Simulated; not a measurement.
MgRh: do energies and stresses tell the same story?

Level of theory: DFT r2SCAN, scalar-relativistic, plane waves, PAW.

Cutoff 500 eV; k points 14×14×14 on the computed 2-atom cell (Γ-centred); Gaussian smearing, width 0.10 eV; no spin polarisation.

Relaxed cell: Pm-3m, a = 3.090 Å, b = 3.090 Å, c = 3.090 Å, α = 90.00°, β = 90.00°, γ = 90.00°, 2 atoms in the primitive cell. Whether it is the stable form of this composition wasn't checked.

Energies at zero smearing and pressures from the stress tensor, at volumes with shape and atoms relaxed:
| V (Å³/atom) | E − E(first) (meV/atom) | P (GPa) |
| --- | --- | --- |
| 12.986 | 0.00 | 21.69 |
| 13.429 | -50.15 | 14.84 |
| 13.872 | -82.90 | 9.06 |
| 14.314 | -100.90 | 4.15 |
| 14.757 | -106.43 | 0.00 |
| 15.200 | -101.37 | -3.53 |
| 15.642 | -87.33 | -6.52 |
| 16.233 | -56.97 | -9.81 |

Problem. Check P = −dE/dV between neighbouring volumes, and get the bulk modulus from the pressures alone.

Solution. With 1 eV/Å³ = 160.2 GPa:
```json
{"middle V (Å³/atom)": "13.208", "−ΔE/ΔV (GPa)": "18.151", "mean P (GPa)": "18.267"}
{"middle V (Å³/atom)": "13.650", "−ΔE/ΔV (GPa)": "11.850", "mean P (GPa)": "11.950"}
{"middle V (Å³/atom)": "14.093", "−ΔE/ΔV (GPa)": "6.516", "mean P (GPa)": "6.604"}
{"middle V (Å³/atom)": "14.536", "−ΔE/ΔV (GPa)": "2.000", "mean P (GPa)": "2.075"}
{"middle V (Å³/atom)": "14.978", "−ΔE/ΔV (GPa)": "-1.832", "mean P (GPa)": "-1.766"}
{"middle V (Å³/atom)": "15.421", "−ΔE/ΔV (GPa)": "-5.082", "mean P (GPa)": "-5.023"}
{"middle V (Å³/atom)": "15.938", "−ΔE/ΔV (GPa)": "-8.240", "mean P (GPa)": "-8.164"}
```

The two differ by 0.12 GPa at most. The mean of two end pressures misses the average over a step by about ΔV² P″/12, up to 0.09 GPa here; with that taken off 0.02 GPa remains. Around V = 14.757 Å³/atom, the two neighbours give B = −V ΔP/ΔV = 14.757 × 7.68 / 0.885 = 128.0 GPa, against B0 = 127.4 GPa from the Birch–Murnaghan fit of the energies.

Wall time of the runs with 2 atoms in the input, where recorded: r2SCAN single point (7 runs), 8 to 29 s each; r2SCAN cell relaxation, 33 s. They ran on one thread of Arm Neoverse V1. Launch command: `dft run input.yaml --threads 1 --pin off --max-ram 2560MiB --backend cpu --events-out ev --progress --plain --runs-dir out`. This isn't a like-for-like benchmark. The hosts were shared, so the times are rough. The program was a development build.
